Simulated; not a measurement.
# Polymorphs of VRu

All numbers below come from DFT PBE, scalar-relativistic, plane waves, PAW. All cells share a 420 eV cutoff and Γ-centred k meshes spaced at most 0.3 Å⁻¹ (0.19 for metals, 2π included).

These are static lattice energies at zero pressure. The comparison covers the computed candidates alone. The k mesh leaves about 4 meV/atom of noise in metals. Magnetic atoms first started from parallel or listed moments, and other orders weren't tried. A dash marks a run without spin. The functional can misorder magnetic and non-magnetic phases.

| # | started from | space group | atoms | V (Å³/atom) | ΔE (meV/atom) | gap on mesh (eV) | net m per atom / largest site m (μB) |
| --- | --- | --- | --- | --- | --- | --- | --- |
| 1 | database cell | Pm-3m (No. 221) | 2 | 13.6 | 0 | 0.00 | 0.30 / 0.58 |
| 2 | nickel arsenide type, changed | P6_3/mmc (No. 194) | 4 | 13.8 | 181 | 0.00 | - |
| 3 | zinc blende type | F-43m (No. 216) | 2 | 19.8 | 1373 | 0.00 | 0.43 / 0.78 |

The lowest structure: Space group Pm-3m (No. 221), cubic, a = 3.008 Å. Around V lie 8 Ru at 2.60 Å and 6 V at 3.01 Å; around Ru lie 8 V at 2.60 Å and 6 Ru at 3.01 Å. Its energy against the elements is -0.23 eV/atom. Energies over the elements count from the lowest elemental structures computed at the same level, with no empirical corrections.

```xyz
2
Lattice="3.0079 0.0000 0.0000 0.0000 3.0079 0.0000 0.0000 0.0000 3.0079" Properties=species:S:1:pos:R:3 pbc="T T T"
V     1.5040    1.5040    1.5040
Ru    0.0000    0.0000    0.0000
```

The second: Space group P6_3/mmc (No. 194), hexagonal, a = 2.770 Å, c = 8.283 Å. Around V lie 6 Ru at 2.62 Å and 6 V at 2.77 Å; Ru has 6 V at 2.62 Å and 6 Ru at 2.77 Å.

Time and hardware: 13 of the runs behind this took 4.7 s to 2.3 min of wall time each (median 46 s), on 1 to 4 threads of various AMD EPYC, Arm Neoverse and Intel Xeon processors (where recorded). Launch command of the longest: `dft run input.yaml --threads 1 --pin off --max-ram 2560MiB --backend cpu --events-out ev --progress --plain --runs-dir out`. Some hosts were shared, and the program was a development build.
